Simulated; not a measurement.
Space group P3m1 (No. 156). a = 4.290 Å, b = 4.290 Å, c = 6.950 Å, α = 90.00°, β = 90.00°, γ = 120.00°
| atom | site | symmetry | x | y | z |
| --- | --- | --- | --- | --- | --- |
| Mn | 1c | 3m. | 0.6667 | 0.3333 | 0.9960 |
| Cd | 1a | 3m. | 0.0000 | 0.0000 | 0.5034 |
| Se | 1a | 3m. | 0.0000 | 0.0000 | 0.8892 |
| Se | 1c | 3m. | 0.6667 | 0.3333 | 0.3614 |

Equation of state of this MnCdSe$_{2}$ structure (not necessarily the ground state), with shape and atoms relaxed at each volume where symmetry leaves them free. Computed with DFT PBE, scalar-relativistic, plane waves, PAW.

Cutoff 420 eV; k points 9×9×6 on the computed 4-atom cell (Γ-centred); Gaussian smearing, width 0.01 eV; collinear spin.

| V (Å³/atom) | E − E(largest V) (meV/atom) | P (GPa) | gap on mesh (eV) |
| --- | --- | --- | --- |
| 25.203 | 4.05 | 5.46 | 0.23 |
| 26.034 | -18.57 | 3.32 | 0.22 |
| 26.865 | -30.99 | 1.51 | 0.20 |
| 27.696 | -34.76 | -0.02 | 0.19 |
| 28.527 | -31.16 | -1.33 | 0.17 |
| 29.358 | -21.29 | -2.44 | 0.14 |
| 30.466 | 0.00 | -3.67 | 0.11 |

Question: Fit a third-order Birch–Murnaghan equation to E(V).

Answer: V0 = 27.68 Å³/atom, B0 = 47 GPa, B0' = 4.4.

The cell holds one magnetic atom, so it can only be ferromagnetic; an antiferromagnetic order may lie lower.

Wall-clock times with 4 atoms in the input, where recorded: PBE fixed-volume relaxation (6 runs), 93 s to 2.5 min each; PBE cell relaxation, 2.3 min. They ran on one thread (processor not recorded). The times give a sense of scale, and aren't a controlled comparison. The program was a development build.
